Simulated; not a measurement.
## CaC2: what symmetry allows forces and stress to be

```xyz
3
Lattice="-1.9587 2.5161 2.6749 1.9587 -2.5161 2.6749 1.9411 2.5024 -2.6749" Properties=species:S:1:pos:R:3 pbc="T T T"
Ca    0.0301    0.0528    0.0000
C     1.9768    1.8532    0.0000
C    -0.0658    0.5963    2.6749
```

These are results of DFT PBE, scalar-relativistic, plane waves, PAW, not measurements.

Settings: cutoff 420 eV, Γ-centred mesh 10×10×10 on the computed 3-atom cell, Gaussian smearing of 0.02 eV; no spin polarisation.

This distorted cell has space group Cm, with 2 operations.

**Question.** Without a calculation: in which directions can each atom feel a force?

**Answer.** A force must be left unchanged by every operation that keeps its atom in place, so it lies in the space that those operations leave fixed. Atoms that the group maps onto each other feel forces of one size.
```
atom site symmetry operations at the site equivalent to atom allowed force (Cartesian)
 Ca1              m                       2                   1  in the plane normal to (0.00, 0.00, 1.00)
  C2              m                       2                   2  in the plane normal to (0.00, 0.00, 1.00)
  C3              m                       2                   3  in the plane normal to (0.00, 0.00, 1.00)
```

That leaves 6 independent force components of 9, tied by 2 conditions that the forces sum to zero, so 4 remain. A relaxation in this cell that keeps the symmetry moves the atoms in these directions alone.

**Question.** And the stress tensor?

**Answer.** It must be invariant under the point group, which leaves 4 independent components: yz, xz vanish.

**Question.** Do the computed values obey this?

**Answer.** Yes. Forces (eV/Å):
```
Ca1 -0.059 -0.155  0.000
C2   0.057 -0.808  0.000
C3   0.001  0.963  0.000
```

Stress (GPa, compression positive, xx yy zz yz xz xy): -3.40 -1.04 -1.04 0.00 0.00 -0.34. The program imposes the same operations on density, forces and stress, so this confirms the analysis and is no independent test of the calculation.

Time and hardware: the PBE single point behind this (3 atoms in its input) took 19 s on one thread (processor not recorded). The program was a development build.
